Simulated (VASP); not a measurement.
The system is ZrH2.

```xyz
3
Lattice="0.0000 2.3463 2.3463 2.3463 0.0000 2.3463 2.3463 2.3463 0.0000" Properties=species:S:1:pos:R:3 pbc="T T T"
Zr    0.0000    0.0000    0.0000
H     1.1732    1.1732    1.1732
H     3.5195    3.5195    3.5195
```

The cell isn't the ideal one: Nb -> Zr on all its sites, in the parent's cell.

* Program: VASP 6.6.1
* Task: relaxation of cell and atoms
* Functional: PBE
* Potentials or basis: VASP PAW PBE potentials, release 64 (Zr_sv, H)
* Cutoff: 600 eV
* k mesh: 8 × 8 × 8
* Occupations: gaussian, width 0.1 eV
* Spin: no spin polarisation

At the start: pressure 11.4 GPa; volume 8.61 Å³/atom.

Where does the relaxation end?

Over 3 steps the energy falls by 21.8 meV/atom and the volume is 9.26 Å³/atom (+7.6 %); space group Fm-3m (No. 225, to 0.05 Å).

Step by step:
| step | energy change (eV) | largest force (eV/Å) | pressure (GPa) | volume (Å³) |
| --- | --- | --- | --- | --- |
| 1 | 0.0000 | 0.0000 | 11.36 | 25.83 |
| 2 | -0.0633 | 0.0000 | -1.80 | 28.19 |
| 3 | -0.0655 | 0.0000 | 0.03 | 27.79 |

Final structure:
```xyz
3
Lattice="0.0000 2.4042 2.4042 2.4042 0.0000 2.4042 2.4042 2.4042 0.0000" Properties=species:S:1:pos:R:3 pbc="T T T"
Zr    0.0000    0.0000    0.0000
H     1.2021    1.2021    1.2021
H     3.6062    3.6062    3.6062
```

Timing: the PBE cell relaxation behind this (3 atoms in its input) needed 21 s of wall time on one MPI rank of Intel Xeon Platinum 8559C (Emerald Rapids). Launch command: `mpirun -np 1 vasp_std > vasp.out`. The host was shared, so the time is rough.
